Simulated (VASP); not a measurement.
Here is a VASP 6.6.1 calculation.

File INCAR:

```
PREC = Accurate
ENCUT = 520
EDIFF = 1E-7
ISMEAR = 0
SIGMA = 0.1
LREAL = F
LASPH = T
NELM = 100
ALGO = Fast
ISIF = 2
LWAVE = F
LCHARG = F
GGA = PE
NBANDS = 26
```

Contents of KPOINTS:

```
regular mesh
0
Gamma
  6 6 6
```

File POSCAR:

```
CdHgTe2
1.0
    2.3236307016      1.3415488110      7.5833531998
   -2.3236307016      1.3415488110      7.5833531998
    0.0000000000     -2.6830976221      7.5833531998
Cd Hg Te
1 1 2
Direct
    0.9998265300      0.9998265300      0.9998265300
    0.5000090800      0.5000090800      0.5000090800
    0.1248188400      0.1248188400      0.1248188400
    0.6253455500      0.6253455500      0.6253455500
```

Potentials or basis: VASP PAW PBE potentials, release 64 (Cd, Hg, Te).

The run is started by

```sh
$ cat potpaw_PBE.64/Cd/POTCAR potpaw_PBE.64/Hg/POTCAR potpaw_PBE.64/Te/POTCAR > POTCAR
$ mpirun -np 1 vasp_std > vasp.out
```

(1) What does it give for the band gap on the k mesh?

(2) Predict the pressure.

(3) Estimate the largest force.

Answers

(1) none (metal or under the smearing width).

(2) 1.2 GPa.

(3) 0.019 eV/Å.

Run time: the PBE single point behind this (4 atoms in its input) needed 2.7 min of wall time on one MPI rank of Intel Xeon Platinum 8559C (Emerald Rapids). The host was shared, so the time is rough.
